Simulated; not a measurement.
**TiGa3: strain energy, fitted**

TiGa3, I4/mmm, a = 3.761 Å, c = 8.732 Å. The structure is a COD entry; whether it is the stable form wasn't checked. The program: r2SCAN, PAW, 500 eV, Γ-centred 10×10×4 mesh on 8 atoms, Gaussian smearing 0.10 eV; no spin polarisation. Series: uniaxial strain along c, with a, b and atoms relaxed; x is the strain in per cent. y is the free energy over the unstrained cell, V0 = 15.444 Å³/atom.

| x (%) | y (meV/atom) |
| --- | --- |
| -2.0 | 3.73 |
| -1.0 | 0.88 |
| 0.0 | 0.00 |
| 1.0 | 0.93 |
| 2.0 | ? |

Q: Fit y = c2 x² + c3 x³ to the other rows, turn c2 into a modulus, and predict the missing energy.

A: Least squares on the rows shown. y = 0.9201 x² − 0.005244 x³. In eV per unit strain² c2 is 9.201; this is Young's modulus along the axis (E = ½ Y V0 ε²): 2 × 9.201 × 160.2 / (15.444) = 191 GPa. The unstrained cell keeps some stress along the strain, worth a slope of 0.05 meV/atom per %, which the form leaves out. At x = 2.0 the fit asked for gives 3.64 meV/atom. The run gave 3.55 meV/atom, so the fit is 0.09 meV/atom too high, a small miss on the scale of the series. The form still works here, 33 % of the fitted range beyond its end.

Wall-clock times with 8 atoms in the input, where recorded: r2SCAN single point, 30 s on one thread of Intel Xeon 6975P-C (Granite Rapids); r2SCAN cell relaxation (4 runs), 3.2 to 3.8 min each on one thread of Intel Xeon Platinum 8259CL (Skylake/Cascade Lake). Each time covers all that its run computed. The hosts were shared, and the program was a development build.
